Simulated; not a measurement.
SrC2 (C2/c) from a database of computed structures at its r2SCAN geometry, run in a plane-wave code at 3 levels of theory. (Simulation; spin polarisation is off.)

The r2SCAN input:
```yaml
crystal:
  lattice:
    - [3.5207079844, -2.2247846529, 0.021499003]
    - [3.5207079844, 2.2247846529, 0.021499003]
    - [-2.3344980815, 0.0, 7.3616555086]
  atoms:
    - { symbol: Sr, position: [0.179221839, 0.820778161, 0.75] }
    - { symbol: Sr, position: [0.820778161, 0.179221839, 0.25] }
    - { symbol: C, position: [0.4243115042, 0.1323397056, 0.5562875048] }
    - { symbol: C, position: [0.8676602944, 0.5756884958, 0.9437124952] }
    - { symbol: C, position: [0.1323397056, 0.4243115042, 0.0562875048] }
    - { symbol: C, position: [0.5756884958, 0.8676602944, 0.4437124952] }
kpoints:
  mp_grid: { grid: [8, 8, 4] }
  band_path:
    path:
      - [0.0, 0.0, 0.0]
      - [-0.3594435864, 0.3594435864, 0.0]
      - [-0.6405564136, -0.3594435864, 0.0]
      - [-0.5, -0.5, 0.0]
      - [-0.5, -0.5, 0.5]
      - [-0.6701388353, -0.3298611647, 0.5]
      - [-0.3298611647, 0.3298611647, 0.5]
      - [0.0, 0.0, 0.5]
      - [-0.5, 0.0, 0.5]
      - [0.208333, -0.208333, 0.0]
    npoints: 1
hamiltonian:
  xc: r2scan
scf:
  occupations: { method: fixed }
  n_extra_bands: 5
output:
  forces: true
  stress: true
  eigenvalues: true
  write_density: true
  write_potential: true
  elf: true
  volumetric_format: npy
```

Main results, then, where recorded, the levels near the gap in eV from the Fermi energy (columns number the bands from 0), one row a point of the path (Γ, C, C₂, Y₂, M₂, D, D₂, A, L₂, Γ–C (0.58)):
```
Crystal: 6 atoms, lattice volume = 115.548 Å³
Symmetry: 4 space group operations
Space group: C2/c (ITA 15)
```
```
Basis set: ecut = 500 eV, 2943 PW (Γ)
k-points: 78 of 256
SCF 1 converged in 7 iterations: F = -8117.762831 eV  dr2 = 7.62e-9
Free energy (F): -8117.762831 eV
Fermi energy:    4.011020 eV
--- Forces (eV/Å), atoms counted from 1 ---
  atom   1  Sr      0.00000    -0.00176      0.00000
  atom   2  Sr      0.00000      0.00176      0.00000
  atom   3  C     -0.00024      0.00249      0.00129
  atom   4  C       0.00024      0.00249    -0.00129
  atom   5  C     -0.00024    -0.00249      0.00129
  atom   6  C       0.00024    -0.00249    -0.00129
--- Stress (GPa, compression-positive) ---
        0.003392       0.000000      -0.003230
        0.000000       0.015230       0.000000
       -0.003231       0.000000      -0.001370
  P = ⅓ Tr σ = 0.0058 GPa (0.058 kbar)
```
```tsv
band_14	band_15	band_16	band_17	band_18	band_19	band_20
-0.922	-0.787	-0.379	-0.274	3.804	4.702	4.885
-1.341	-1.086	-0.247	-0.124	3.863	5.613	5.778
-1.341	-1.086	-0.247	-0.124	3.863	5.613	5.778
-0.958	-0.940	-0.572	-0.307	2.543	6.087	6.319
-1.096	-1.096	-0.303	-0.303	3.829	3.829	6.428
-1.240	-1.240	-0.150	-0.150	4.947	4.947	5.850
-1.240	-1.240	-0.150	-0.150	4.947	4.947	5.850
-0.759	-0.759	-0.175	-0.175	4.335	4.335	5.111
-1.053	-0.736	-0.280	-0.113	3.330	5.678	6.036
-1.142	-0.886	-0.187	0.012	4.776	4.905	5.592
```

With r2SCAN the valence top lies at Γ–C (0.58 of the way from Γ) and the conduction bottom at Y₂, 2.53 eV higher; the smallest vertical gap, at Y₂, is 2.85 eV.

Q: Another run on the same cell gave
```
Basis set: ecut = 420 eV, 2241 PW (Γ)
k-points: 14 of 32
SCF 1 stopped early in 2 iterations: F = -8092.132661 eV  dr2 = 4.38e-4
SCF 2 stopped early in 6 iterations: F = -8097.417207 eV  dr2 = 4.30e-7
hybrid outer 1: dexx = +9.919e-3 eV, tail = 1.58e-5 eV
SCF 3 converged in 4 iterations: F = -8097.417336 eV  dr2 = 5.72e-10
hybrid outer 2: dexx = +3.186e-7 eV, tail = 7.49e-9 eV, Δε = 8.67e-4 eV, ΔF = 3.89e-4 eV/Å
Free energy (F): -8097.417336 eV
Fermi energy:    3.331435 eV
--- Forces (eV/Å), atoms counted from 1 ---
  atom   1  Sr      0.00000    -0.03641      0.00000
  atom   2  Sr      0.00000      0.03641      0.00000
  atom   3  C     -0.02184    -0.17640    -0.16294
  atom   4  C       0.02184    -0.17640      0.16294
  atom   5  C     -0.02184      0.17640    -0.16294
  atom   6  C       0.02184      0.17640      0.16294
--- Stress (GPa, compression-positive) ---
        0.066940       0.000000      -0.114841
        0.000000      -0.551348       0.000000
       -0.114841       0.000000      -0.405415
  P = ⅓ Tr σ = -0.2966 GPa (-2.966 kbar)
```
```tsv
band_14	band_15	band_16	band_17	band_18	band_19	band_20
-0.734	-0.595	-0.282	-0.150	4.824	5.745	5.916
-1.189	-0.919	-0.267	-0.134	4.858	6.644	6.850
-1.189	-0.919	-0.267	-0.134	4.858	6.644	6.850
-0.782	-0.763	-0.628	-0.331	3.491	7.218	7.385
-0.940	-0.940	-0.304	-0.304	4.818	4.818	7.536
-1.079	-1.079	-0.166	-0.166	5.975	5.975	6.908
-1.079	-1.079	-0.166	-0.166	5.975	5.975	6.908
-0.550	-0.550	-0.079	-0.079	5.352	5.352	6.190
-0.877	-0.539	-0.305	-0.128	4.271	6.667	7.157
-0.986	-0.687	-0.161	0.015	5.808	5.926	6.665
```
Which level of theory gave it?

A: It is HSE06, judged by the exchange loop and the size of the gap (a near hybrid could fit too), on 4×4×2; the blocks that differ from the first input, but for the band path:
```yaml
kpoints:
  mp_grid: { grid: [4, 4, 2] }
hamiltonian:
  xc: hse06
```
The HSE06 gap is indirect, 3.48 eV (Γ–C (0.58 of the way from Γ) to Y₂), below the direct gap of 3.82 eV at Y₂. The mean pressure at these positions is -0.3 GPa, compression counted positive. The stress of a hybrid is loosely converged here.

Q: In the first input these blocks are replaced (the band path and keys that only write files left aside):
```yaml
kpoints:
  mp_grid: { grid: [4, 4, 2] }
hamiltonian:
  xc: pbe0
```
What comes out?

A:
```
Basis set: ecut = 420 eV, 2241 PW (Γ)
k-points: 14 of 32
SCF 1 stopped early in 2 iterations: F = -8092.131826 eV  dr2 = 4.33e-4
SCF 2 stopped early in 6 iterations: F = -8097.269296 eV  dr2 = 8.62e-7
hybrid outer 1: dexx = +1.379e-2 eV, tail = 2.28e-5 eV
SCF 3 converged in 5 iterations: F = -8097.269488 eV  dr2 = 1.82e-9
hybrid outer 2: dexx = +9.634e-7 eV, tail = 1.50e-8 eV, Δε = 6.69e-4 eV, ΔF = 7.37e-4 eV/Å
Free energy (F): -8097.269488 eV
Fermi energy:    2.927529 eV
--- Forces (eV/Å), atoms counted from 1 ---
  atom   1  Sr      0.00000    -0.03371      0.00000
  atom   2  Sr      0.00000      0.03371      0.00000
  atom   3  C     -0.02362    -0.19953    -0.18483
  atom   4  C       0.02362    -0.19953      0.18483
  atom   5  C     -0.02362      0.19953    -0.18483
  atom   6  C       0.02362      0.19953      0.18483
--- Stress (GPa, compression-positive) ---
        0.029421       0.000000      -0.118684
        0.000000      -0.642255       0.000000
       -0.118683       0.000000      -0.498334
  P = ⅓ Tr σ = -0.3704 GPa (-3.704 kbar)
```
```tsv
band_14	band_15	band_16	band_17	band_18	band_19	band_20
-0.727	-0.586	-0.287	-0.133	5.589	6.518	6.679
-1.193	-0.917	-0.271	-0.137	5.618	7.418	7.626
-1.193	-0.917	-0.271	-0.137	5.618	7.418	7.626
-0.777	-0.756	-0.637	-0.339	4.234	8.001	8.168
-0.940	-0.940	-0.307	-0.307	5.577	5.577	8.321
-1.083	-1.083	-0.170	-0.170	6.744	6.744	7.682
-1.083	-1.083	-0.170	-0.170	6.744	6.744	7.682
-0.541	-0.541	-0.070	-0.070	6.115	6.115	6.966
-0.876	-0.529	-0.310	-0.133	5.018	7.434	7.937
-0.988	-0.682	-0.160	0.017	6.576	6.690	7.444
```
The PBE0 gap is indirect, 4.22 eV (Γ–C (0.58 of the way from Γ) to Y₂), below the direct gap of 4.57 eV at Y₂. With the atoms held, the mean pressure is -0.4 GPa (compression positive). The stress of a hybrid is loosely converged here.

The hybrids run on coarser meshes, which limits their stresses and small splittings of levels.

Totals of different functionals can't be compared.

Spin-orbit coupling is left out.

Wall times with 6 atoms in the input: PBE band structure, 5.8 s; r2SCAN single point, 11 s; PBE relaxation, 19 s; PBE0 single point, 37 s; HSE06 single point, 38 s; r2SCAN relaxation, 52 s. They ran on 4 threads of Arm Neoverse V1. Launch command: `dft run input.yaml --threads 4 --pin off --max-ram 5529MiB --backend cpu --events-out ev --progress --plain --runs-dir out`. The times give a sense of scale, and aren't a controlled comparison. The hosts were shared, so the times are rough. The program was a development build.
